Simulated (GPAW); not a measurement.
# BaFeO3 (Pm-3m) in GPAW: notebook, part 2 of 2

GPAW 26.7.0. Earlier steps stand in the parts before.

### Step 3. Band structure, PBEsol, collinear spin, ferromagnetic start, spin-orbit coupling

Contents of run.py:

```python
import numpy as np
from ase import Atoms
from ase.dft.bandgap import bandgap
from ase.io import write
from ase.units import GPa
from gpaw import GPAW, PW, setup_paths
from gpaw.spinorbit import soc_eigenstates

setup_paths.insert(0, '.')

atoms = Atoms(['Ba', 'Fe', 'O', 'O', 'O'],
              cell=[[4.02, 0.0, 0.0],
                    [0.0, 4.02, 0.0],
                    [0.0, 0.0, 4.02]],
              scaled_positions=[[0.0, 0.0, 0.0],
                                [0.5, 0.5, 0.5],
                                [0.5, 0.0, 0.5],
                                [0.0, 0.5, 0.5],
                                [0.5, 0.5, 0.0]],
              pbc=True)
atoms.set_initial_magnetic_moments([0.0, 3.0, 0.0, 0.0, 0.0])

calc = GPAW(mode=PW(800),
            xc='PBEsol',
            kpts={'size': (7, 7, 7), 'gamma': True},
            occupations={'name': 'fermi-dirac', 'width': 0.05},
            nbands=33,
            convergence={'density': 1e-05, 'energy': 1e-05},
            maxiter=150,
            txt='gpaw.txt')
atoms.calc = calc
energy = atoms.get_potential_energy()
forces = atoms.get_forces()
stress = atoms.get_stress()
calc.write('gs.gpw')
write('result.traj', atoms)
print(f'Energy: {energy:.6f} eV')
print('Forces (eV/A):')
print(forces.round(4))
print('Stress (GPa):', (stress / GPa).round(3))
print('Moments:', calc.get_magnetic_moments().round(3))
print('Fermi level:', round(calc.get_fermi_level(), 4), 'eV')
print(f'Gap: {bandgap(calc)[0]:.4f} eV, direct: {bandgap(calc, direct=True)[0]:.4f} eV')

path = atoms.cell.bandpath('GXMGRX,MR', npoints=60, eps=1e-4)
bs_calc = calc.fixed_density(kpts=path, symmetry='off', nbands=49,
                             convergence={'bands': 'CBM+6.0', 'eigenstates': 1e-6}, txt='bands.txt')
bs = bs_calc.band_structure()
bs.write('bs.json')
print(f'Gap on the path: {bandgap(bs_calc)[0]:.4f} eV')

soc = soc_eigenstates(bs_calc, theta=54.7, phi=45)
np.savetxt('soc_bands.dat', soc.eigenvalues(), fmt='%.4f')
mesh = soc_eigenstates('gs.gpw', theta=54.7, phi=45)
np.savetxt('soc_mesh.dat', mesh.eigenvalues(), fmt='%.4f')
print('Fermi level with spin-orbit coupling:', round(mesh.fermi_level, 4), 'eV')
```

Potentials or basis: PAW data sets generated in the run's folder for this functional, pw.

Command:

```bash
$ gpaw-setup -f PBEsol Ba Fe O
$ OMP_NUM_THREADS=1 python run.py
```

gpaw.txt:

```text
__  _  _
 | _ |_)|_||  |
 |__||  | ||/\| - 26.7.0

Input parameters:
  mode=PW(ecut=800.0),
  convergence={'density': 1e-05, 'energy': 1e-05},
  kpts=MonkhorstPack(size=(7, 7, 7), gamma=True),
  maxiter=150,
  nbands=33,
  occupations=Occupations(name='fermi-dirac', width=0.05),
  xc=XC(name='PBEsol')

Diagonalizing LCAO Hamiltonian
Converting LCAO to pw mode
   .---------.
  /|         |
 * |         |
 | |         |
 |O|   Fe    |
 | .--O------.
 |/    O    /
 Ba--------*

Atoms  # Å, Bohr magnetons
|   | symbol |        x |        y |        z |    initial magnetic moments |
|---|--------|----------|----------|----------|-----------------------------|
| 0 |     Ba | 0.000000 | 0.000000 | 0.000000 | ( 0.0000,  0.0000,  0.0000) |
| 1 |     Fe | 2.010000 | 2.010000 | 2.010000 | ( 0.0000,  0.0000,  3.0000) |
| 2 |      O | 2.010000 | 0.000000 | 2.010000 | ( 0.0000,  0.0000,  0.0000) |
| 3 |      O | 0.000000 | 2.010000 | 2.010000 | ( 0.0000,  0.0000,  0.0000) |
| 4 |      O | 2.010000 | 2.010000 | 0.000000 | ( 0.0000,  0.0000,  0.0000) |

Unit cell  # Å
| periodic |        x |        y |        z |  lengths |    angles |
|----------|----------|----------|----------|----------|-----------|
|      yes | 4.020000 | 0.000000 | 0.000000 | 4.020000 | 90.000000 |
|      yes | 0.000000 | 4.020000 | 0.000000 | 4.020000 | 90.000000 |
|      yes | 0.000000 | 0.000000 | 4.020000 | 4.020000 | 90.000000 |

Number of symmetries: 48
Symmetry operations  # r_c * U_cc + t_c -> r_c
|    | kind |            matrix            |
|----|------|------------------------------|
|  0 |  E   |  1, 0, 0,  0, 1, 0,  0, 0, 1 |
|  1 |  σ   |  1, 0, 0,  0, 1, 0,  0, 0,-1 |
|  2 |  σ   |  1, 0, 0,  0, 0, 1,  0, 1, 0 |
|  3 |  C4  |  1, 0, 0,  0, 0, 1,  0,-1, 0 |
|  4 |  C4  |  1, 0, 0,  0, 0,-1,  0, 1, 0 |
|  5 |  σ   |  1, 0, 0,  0, 0,-1,  0,-1, 0 |
|  6 |  σ   |  1, 0, 0,  0,-1, 0,  0, 0, 1 |
|  7 |  C2  |  1, 0, 0,  0,-1, 0,  0, 0,-1 |
|  8 |  σ   |  0, 1, 0,  1, 0, 0,  0, 0, 1 |
|  9 |  C2  |  0, 1, 0,  1, 0, 0,  0, 0,-1 |
| 10 |  C3  |  0, 1, 0,  0, 0, 1,  1, 0, 0 |
| 11 |  S6  |  0, 1, 0,  0, 0, 1, -1, 0, 0 |
| 12 |  S6  |  0, 1, 0,  0, 0,-1,  1, 0, 0 |
| 13 |  C3  |  0, 1, 0,  0, 0,-1, -1, 0, 0 |
| 14 |  C4  |  0, 1, 0, -1, 0, 0,  0, 0, 1 |
| 15 |  S4  |  0, 1, 0, -1, 0, 0,  0, 0,-1 |
[... 177 lines left out ...]
poisson solver:
  ecut: 6400.0  # eV

xc functional:
  name: PBEsol with 2 nearest neighbor stencil

convergence criteria:
- Maximum integral of absolute [dens]ity change: 1e-05 electrons / valence electron
- Maximum [total energy] change in last 3 cyles: 1e-05 eV / valence electron
- Maximum integral of absolute [eigenst]ate change: 4e-08 eV^2 / valence electron
maximum number of iterations: 150

SCF iterations
|iter     | |      energy | eigst |  dens |  magmom |
|---------|-|-------------|-------|-------|---------|
|iter:   1| |  -41.755416 | +0.30 |       |  +3.0098|
|iter:   2| |  -39.743246 | -1.67 | -0.78 |  +3.0591|
|iter:   3| |  -38.660948 | -0.98 | -0.86 |  +3.3650|
|iter:   4| |  -37.920274 | -1.64 | -0.91 |  +3.3394|
|iter:   5| |  -37.733717 | -2.40 | -1.20 |  +3.5055|
|iter:   6| |  -37.770923 | -2.66 | -1.52 |  +3.8399|
|iter:   7| |  -37.768054 | -4.10 | -2.15 |  +3.8427|
|iter:   8| |  -37.768617 | -4.74 | -2.56 |  +3.8543|
|iter:   9| |  -37.768548 | -5.58 | -2.82 |  +3.8596|
|iter:  10| |  -37.768541c| -6.47 | -3.37 |  +3.8608|
|iter:  11| |  -37.768541c| -7.70c| -4.24 |  +3.8607|
|iter:  12| |  -37.768541c| -8.23c| -4.82 |  +3.8608|
|iter:  13| |  -37.768541c| -8.65c| -5.01c|  +3.8609|

Converged in 13 steps
Energy contributions relative to reference atoms: (reference = -261879.778437)

Energy contributions:
  Kinetic:          15.874137
  Coulomb:         -17.753197
  Zero:              0.787095
  External:          0.000000
  Xc:              -36.674550
  Entropy:          -0.004050
  Spinorbit:         0.000000
  ----------------------------
  Free energy:     -37.770566
  Extrapolated:    -37.768541

dipole moment: (-35.585749, -35.585749, -35.585749)  # |e|*Ang

Total magnetic moment: (0.000000, 0.000000, 3.860883)

Local magnetic moments
|        x |        y |        z |
|----------|----------|----------|
| 0.000000 | 0.000000 | 0.011361 |  # Ba   0
| 0.000000 | 0.000000 | 3.129404 |  # Fe   1
| 0.000000 | 0.000000 | 0.129874 |  # O    2
| 0.000000 | 0.000000 | 0.129874 |  # O    3
| 0.000000 | 0.000000 | 0.129874 |  # O    4

Fermi level: 7.171
Eigenvalues  # (at kpt = [0.000, 0.000, 0.000])
| band index |      eig [eV] | occ [0-1] |      eig [eV] | occ [0-1] |
|------------|---------------|-----------|---------------|-----------|
|          0 |       -17.810 |     1.000 |       -17.793 |     1.000 |
|        ... |               |           |               |           |
|         12 |         3.626 |     1.000 |         5.936 |     1.000 |
|         13 |         4.685 |     1.000 |         6.739 |     1.000 |
|         14 |         4.685 |     1.000 |         6.739 |     1.000 |
|         15 |         5.527 |     1.000 |         6.739 |     1.000 |
|         16 |         5.527 |     1.000 |         6.878 |     0.997 |
|         17 |         5.527 |     1.000 |         6.878 |     0.997 |
[... 8 lines left out ...]
|         26 |        14.910 |     0.000 |        15.078 |     0.000 |
|         27 |        17.149 |     0.000 |        17.902 |     0.000 |
|        ... |               |           |               |           |
|         32 |        25.565 |     0.000 |        26.098 |     0.000 |

No gap
No difference between direct/indirect transitions

Forces  # eV/Ang
|        x |        y |        z |
|----------|----------|----------|
| -0.00000 | -0.00000 | -0.00000 |  # Ba   0
|  0.00000 |  0.00000 |  0.00000 |  # Fe   1
|  0.00000 |  0.00000 |  0.00000 |  # O    2
|  0.00000 | -0.00000 |  0.00000 |  # O    3
|  0.00000 |  0.00000 |  0.00000 |  # O    4

Stress tensor  # eV/Ang^3
|        x |        y |        z |
|----------|----------|----------|
| 0.065262 | 0.000000 | 0.000000 |
| 0.000000 | 0.065262 | 0.000000 |
| 0.000000 | 0.000000 | 0.065262 |

# Writing to gs.gpw (mode='')
```

bands.txt:

```text
Diagonalizing LCAO Hamiltonian
Converting LCAO to pw mode
convergence criteria:
- Maximum integral of absolute [eigenst]ate change: 1e-06 eV^2 / valence electron
maximum number of iterations: 150

SCF iterations
|iter     | |      energy | eigst |  dens |  magmom |
[... 67 lines left out ...]
         [0.5       , 0.5       , 0.        ],
         [0.5       , 0.5       , 0.0625    ],
         [0.5       , 0.5       , 0.125     ],
         [0.5       , 0.5       , 0.1875    ],
         [0.5       , 0.5       , 0.25      ],
         [0.5       , 0.5       , 0.3125    ],
         [0.5       , 0.5       , 0.375     ],
         [0.5       , 0.5       , 0.4375    ],
         [0.5       , 0.5       , 0.5       ]])),
  maxiter=150,
  nbands=49,
  occupations=Occupations(name='fermi-dirac', width=0.05),
  symmetry=Symmetry(point_group=False, time_reversal=False),
  xc=XC(name='PBEsol')
```

Results:

- Free energy: -37.7706 eV
- Pressure: -10.5 GPa
- Band gap along the path: none (metal or under the smearing width)
- Net moment: 3.86 μB per cell
- Site moments: Ba +0.01; Fe +3.13; O +0.13 μB

Levels at the corners of the path, in eV from the Fermi level:
```
point  band 32  band 33  band 34  band 35  band 36  band 37  band 38  band 39  band 40  band 41
    Γ    -0.83    -0.78    -0.70    -0.46    -0.41    -0.37    -0.32    -0.29    -0.27     0.56
    X    -1.44    -1.15    -1.13    -0.82    -0.77    -0.24    -0.06     0.56     1.12     1.15
    M    -1.23    -1.10    -1.02    -0.70    -0.26     1.02     1.05     1.18     1.22     2.03
    Γ    -0.83    -0.78    -0.70    -0.46    -0.41    -0.37    -0.32    -0.29    -0.27     0.56
    R    -0.62    -0.19    -0.18    -0.18     1.48     1.49     1.49     2.04     2.04     3.90
    X    -1.44    -1.15    -1.13    -0.82    -0.77    -0.24    -0.06     0.56     1.12     1.15
    M    -1.23    -1.10    -1.02    -0.70    -0.26     1.02     1.05     1.18     1.22     2.03
    R    -0.62    -0.19    -0.18    -0.18     1.48     1.49     1.49     2.04     2.04     3.90
```

Caveat: spin-orbit coupling was added after a scalar SCF, so levels and gaps hold it while energy, forces, pressure and moments don't; this program's spin-orbit splittings come out too wide for heavy elements; a cell with one magnetic atom can't hold antiferromagnetic order, which such compounds often take; semilocal functionals often make such compounds metallic where correlation or magnetic order opens a gap, which also shifts bond lengths.

### Step 4. Band structure, PBEsol, collinear spin, ferromagnetic start

run.py: that of step 3 with these lines changed.

```diff
@@ -1,2 +1 @@
-import numpy as np
 from ase import Atoms
@@ -6,3 +5,2 @@
 from gpaw import GPAW, PW, setup_paths
-from gpaw.spinorbit import soc_eigenstates
 
@@ -50,7 +48 @@
 print(f'Gap on the path: {bandgap(bs_calc)[0]:.4f} eV')
-
-soc = soc_eigenstates(bs_calc, theta=54.7, phi=45)
-np.savetxt('soc_bands.dat', soc.eigenvalues(), fmt='%.4f')
-mesh = soc_eigenstates('gs.gpw', theta=54.7, phi=45)
-np.savetxt('soc_mesh.dat', mesh.eigenvalues(), fmt='%.4f')
-print('Fermi level with spin-orbit coupling:', round(mesh.fermi_level, 4), 'eV')
```

Potentials or basis: PAW data sets generated in the run's folder for this functional, pw.

Command:

```bash
$ gpaw-setup -f PBEsol Ba Fe O
$ OMP_NUM_THREADS=1 python run.py
```

gpaw.txt:

```text
__  _  _
 | _ |_)|_||  |
 |__||  | ||/\| - 26.7.0

Input parameters:
  mode=PW(ecut=800.0),
  convergence={'density': 1e-05, 'energy': 1e-05},
  kpts=MonkhorstPack(size=(7, 7, 7), gamma=True),
  maxiter=150,
  nbands=33,
  occupations=Occupations(name='fermi-dirac', width=0.05),
  xc=XC(name='PBEsol')

Diagonalizing LCAO Hamiltonian
Converting LCAO to pw mode
   .---------.
  /|         |
 * |         |
 | |         |
 |O|   Fe    |
 | .--O------.
 |/    O    /
 Ba--------*

Atoms  # Å, Bohr magnetons
|   | symbol |        x |        y |        z |    initial magnetic moments |
|---|--------|----------|----------|----------|-----------------------------|
| 0 |     Ba | 0.000000 | 0.000000 | 0.000000 | ( 0.0000,  0.0000,  0.0000) |
| 1 |     Fe | 2.010000 | 2.010000 | 2.010000 | ( 0.0000,  0.0000,  3.0000) |
| 2 |      O | 2.010000 | 0.000000 | 2.010000 | ( 0.0000,  0.0000,  0.0000) |
| 3 |      O | 0.000000 | 2.010000 | 2.010000 | ( 0.0000,  0.0000,  0.0000) |
| 4 |      O | 2.010000 | 2.010000 | 0.000000 | ( 0.0000,  0.0000,  0.0000) |

Unit cell  # Å
| periodic |        x |        y |        z |  lengths |    angles |
|----------|----------|----------|----------|----------|-----------|
|      yes | 4.020000 | 0.000000 | 0.000000 | 4.020000 | 90.000000 |
|      yes | 0.000000 | 4.020000 | 0.000000 | 4.020000 | 90.000000 |
|      yes | 0.000000 | 0.000000 | 4.020000 | 4.020000 | 90.000000 |

Number of symmetries: 48
Symmetry operations  # r_c * U_cc + t_c -> r_c
|    | kind |            matrix            |
|----|------|------------------------------|
|  0 |  E   |  1, 0, 0,  0, 1, 0,  0, 0, 1 |
[... 225 lines left out ...]
  Kinetic:          15.874137
  Coulomb:         -17.753198
  Zero:              0.787095
  External:          0.000000
  Xc:              -36.674550
  Entropy:          -0.004050
  Spinorbit:         0.000000
  ----------------------------
  Free energy:     -37.770566
  Extrapolated:    -37.768541

dipole moment: (-35.585749, -35.585749, -35.585749)  # |e|*Ang

Total magnetic moment: (0.000000, 0.000000, 3.860883)

Local magnetic moments
|        x |        y |        z |
|----------|----------|----------|
| 0.000000 | 0.000000 | 0.011361 |  # Ba   0
| 0.000000 | 0.000000 | 3.129404 |  # Fe   1
| 0.000000 | 0.000000 | 0.129874 |  # O    2
| 0.000000 | 0.000000 | 0.129874 |  # O    3
| 0.000000 | 0.000000 | 0.129874 |  # O    4

Fermi level: 7.171
Eigenvalues  # (at kpt = [0.000, 0.000, 0.000])
| band index |      eig [eV] | occ [0-1] |      eig [eV] | occ [0-1] |
|------------|---------------|-----------|---------------|-----------|
|          0 |       -17.810 |     1.000 |       -17.793 |     1.000 |
|        ... |               |           |               |           |
|         12 |         3.626 |     1.000 |         5.936 |     1.000 |
|         13 |         4.685 |     1.000 |         6.739 |     1.000 |
|         14 |         4.685 |     1.000 |         6.739 |     1.000 |
|         15 |         5.527 |     1.000 |         6.739 |     1.000 |
|         16 |         5.527 |     1.000 |         6.878 |     0.997 |
|         17 |         5.527 |     1.000 |         6.878 |     0.997 |
[... 8 lines left out ...]
|         26 |        14.910 |     0.000 |        15.078 |     0.000 |
|         27 |        17.149 |     0.000 |        17.902 |     0.000 |
|        ... |               |           |               |           |
|         32 |        25.565 |     0.000 |        26.098 |     0.000 |

No gap
No difference between direct/indirect transitions

Forces  # eV/Ang
|        x |        y |        z |
|----------|----------|----------|
|  0.00000 |  0.00000 |  0.00000 |  # Ba   0
| -0.00000 |  0.00000 | -0.00000 |  # Fe   1
| -0.00000 |  0.00000 | -0.00000 |  # O    2
|  0.00000 | -0.00000 | -0.00000 |  # O    3
| -0.00000 | -0.00000 |  0.00000 |  # O    4

Stress tensor  # eV/Ang^3
|         x |         y |        z |
|-----------|-----------|----------|
|  0.065262 | -0.000000 | 0.000000 |
| -0.000000 |  0.065262 | 0.000000 |
|  0.000000 |  0.000000 | 0.065262 |

# Writing to gs.gpw (mode='')
```

stdout:

```text
Energy: -37.768541 eV
Forces (eV/A):
[[ 0.  0.  0.]
 [-0.  0. -0.]
 [-0.  0. -0.]
 [ 0. -0. -0.]
 [-0. -0.  0.]]
Stress (GPa): [10.456 10.456 10.456  0.     0.    -0.   ]
Moments: [0.011 3.129 0.13  0.13  0.13 ]
Fermi level: 7.1713 eV
Gap: 0.0000 eV, direct: 0.0000 eV
Gap on the path: 0.0000 eV
```

What came out:

```yaml
Free_energy: -37.7706 eV
Pressure: -10.5 GPa
Band_gap_along_the_path: none (metal or under the smearing width)
Net_moment: 3.86 μB per cell
Site_moments: Ba +0.01; Fe +3.13; O +0.13 μB
```

Levels at the corners of the path, in eV from the Fermi level:
Spin up:
| point | band 17 | band 18 | band 19 | band 20 | band 21 | band 22 | band 23 | band 24 |
| --- | --- | --- | --- | --- | --- | --- | --- | --- |
| Γ | -1.64 | -1.64 | -0.77 | -0.77 | -0.77 | 4.73 | 4.73 | 5.99 |
| X | -1.45 | -1.45 | -0.80 | -0.80 | -0.06 | 6.63 | 7.19 | 8.00 |
| M | -1.44 | -1.24 | -1.24 | -0.70 | 2.03 | 7.42 | 7.74 | 9.32 |
| Γ | -1.64 | -1.64 | -0.77 | -0.77 | -0.77 | 4.73 | 4.73 | 5.99 |
| R | -0.63 | -0.63 | -0.63 | 2.03 | 2.03 | 6.23 | 6.23 | 6.23 |
| X | -1.45 | -1.45 | -0.80 | -0.80 | -0.06 | 6.63 | 7.19 | 8.00 |
| M | -1.44 | -1.24 | -1.24 | -0.70 | 2.03 | 7.42 | 7.74 | 9.32 |
| R | -0.63 | -0.63 | -0.63 | 2.03 | 2.03 | 6.23 | 6.23 | 6.23 |
Spin down:
| point | band 12 | band 13 | band 14 | band 15 | band 16 | band 17 | band 18 | band 19 | band 20 | band 21 |
| --- | --- | --- | --- | --- | --- | --- | --- | --- | --- | --- |
| Γ | -1.24 | -1.24 | -0.43 | -0.43 | -0.43 | -0.29 | -0.29 | -0.29 | 0.56 | 0.56 |
| X | -2.18 | -2.18 | -2.04 | -1.14 | -1.14 | -0.24 | 0.56 | 1.13 | 1.13 | 2.18 |
| M | -2.91 | -2.91 | -1.08 | -1.08 | -0.26 | 1.04 | 1.04 | 1.17 | 1.21 | 3.90 |
| Γ | -1.24 | -1.24 | -0.43 | -0.43 | -0.43 | -0.29 | -0.29 | -0.29 | 0.56 | 0.56 |
| R | -2.70 | -2.70 | -0.18 | -0.18 | -0.18 | 1.48 | 1.48 | 1.48 | 3.90 | 3.90 |
| X | -2.18 | -2.18 | -2.04 | -1.14 | -1.14 | -0.24 | 0.56 | 1.13 | 1.13 | 2.18 |
| M | -2.91 | -2.91 | -1.08 | -1.08 | -0.26 | 1.04 | 1.04 | 1.17 | 1.21 | 3.90 |
| R | -2.70 | -2.70 | -0.18 | -0.18 | -0.18 | 1.48 | 1.48 | 1.48 | 3.90 | 3.90 |

Caveat: spin-orbit coupling is left out, which moves the levels of the heavy elements; a cell with one magnetic atom can't hold antiferromagnetic order, which such compounds often take; semilocal functionals often make such compounds metallic where correlation or magnetic order opens a gap, which also shifts bond lengths.
